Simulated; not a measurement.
Crystal: MnAu.

```
Au Mn
1.0
     3.18872    0.00000    0.00000
     0.00000    3.18872    0.00000
     0.00000    0.00000    3.30986
Au Mn
1 1
Direct
  0.00000 0.00000 0.00000
  0.50000 0.50000 0.50000
```

The cell comes from a database or a generator and needn't be the stable form of this composition.

Base run:

| Quantity | Value |
| --- | --- |
| Program | unnamed code |
| Functional | PBE |
| Potentials or basis | built-in PAW |
| Cutoff | 420 eV (not typed: the program's choice for these potentials) |
| k mesh | 7 × 7 × 7 |
| Occupations | fermi-dirac, width 0.05 eV |
| Spin | collinear spin, ferromagnetic start |
| Starting moments | [0.0, 6.0] μB |
| Fixed moment | 6 μB |

Its results: pressure 16.4 GPa; site moments Au +0.59; Mn +4.68 μB.

The run is repeated on the same cell with these changes: fixed moment from 6 μB to 8 μB; moments at the start from [0.0, 6.0] to [0.0, 8.0]. What comes out?

Pressure 52.8 GPa; site moments Au +1.44; Mn +5.14 μB.

Caveats: the total moment is fixed, so each spin has its own Fermi level; the thresholds are loose for stress; the pressure on the cell as given is tens of GPa (some runs).

Cost: of two timed runs behind this (PBE single point; inputs of 2 atoms), the shorter needed 2.5 s of wall time and the longer 2.9 s, on 2 threads of Arm Neoverse V2. Launch command: `dft run input.yaml --threads 2 --pin off --max-ram 5632MiB --backend cpu --events-out ev --progress --plain --runs-dir out`. The hosts were shared, and the program was a development build.
